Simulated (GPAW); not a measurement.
A run of GPAW 26.7.0 is set up as follows.

File run.py:

```python
from ase import Atoms
from ase.filters import FrechetCellFilter
from ase.io import write
from ase.optimize import BFGS
from ase.units import GPa
from gpaw import GPAW, PW, setup_paths

setup_paths.insert(0, '.')

atoms = Atoms(['Ge', 'Ge', 'Ge', 'Ge'],
              cell=[[3.9975858431, 0.0, 0.0],
                    [-1.9987929216, 3.462010894, 0.0],
                    [0.0, 0.0, 6.59937795]],
              scaled_positions=[[0.3333333333, 0.6666666667, 0.93709875],
                                [0.6666666667, 0.3333333333, 0.43709875],
                                [0.3333333333, 0.6666666667, 0.56290125],
                                [0.6666666667, 0.3333333333, 0.06290125]],
              pbc=True)

calc = GPAW(mode=PW(600),
            xc='PBEsol',
            kpts={'size': (7, 7, 4), 'gamma': True},
            occupations={'name': 'fermi-dirac', 'width': 0.05},
            nbands=18,
            convergence={'density': 1e-05, 'forces': 0.0001},
            maxiter=150,
            txt='gpaw.txt')
atoms.calc = calc
opt = BFGS(FrechetCellFilter(atoms, scalar_pressure=10 * GPa), trajectory='relax.traj', logfile='-')
done = opt.run(fmax=0.02, steps=60)
calc.write('gs.gpw')
write('result.traj', atoms)
print('Converged:', done)
print('Cell:', atoms.cell.cellpar().round(4))
print('Volume:', round(atoms.get_volume(), 4))
print(atoms.get_scaled_positions().round(5))
```

Potentials or basis: PAW data sets generated in the run's folder for this functional, pw.

Command:

```sh
$ gpaw-setup -f PBEsol Ge
$ OMP_NUM_THREADS=1 python run.py
```

Question: What does it give for the space group after relaxing (to 0.05 Å)?

Answer: P6_3/mmc (No. 194).

Question: Predict the band gap on the k mesh.

Answer: None (metal or under the smearing width).

Question: Estimate the relaxed volume.

Answer: 20.50 Å³/atom.

Question: Predict the relaxed cell.

Answer: a = 3.859 Å, b = 3.859 Å, c = 6.359 Å, α = 90.00°, β = 90.00°, γ = 120.00°.

Forces on the atoms (eV/Å):
```
Ge   0.000  0.000 -0.006
Ge   0.000  0.000 -0.006
Ge   0.000  0.000  0.006
Ge   0.000  0.000  0.006
```

Caveat: the real-space grid changes only in steps as the cell moves.

Time and hardware: a run of the PBEsol cell relaxation behind this (4 atoms in its input) took 1.9 min of wall time on one thread of Arm Neoverse V1. The host was shared, so the time is rough.
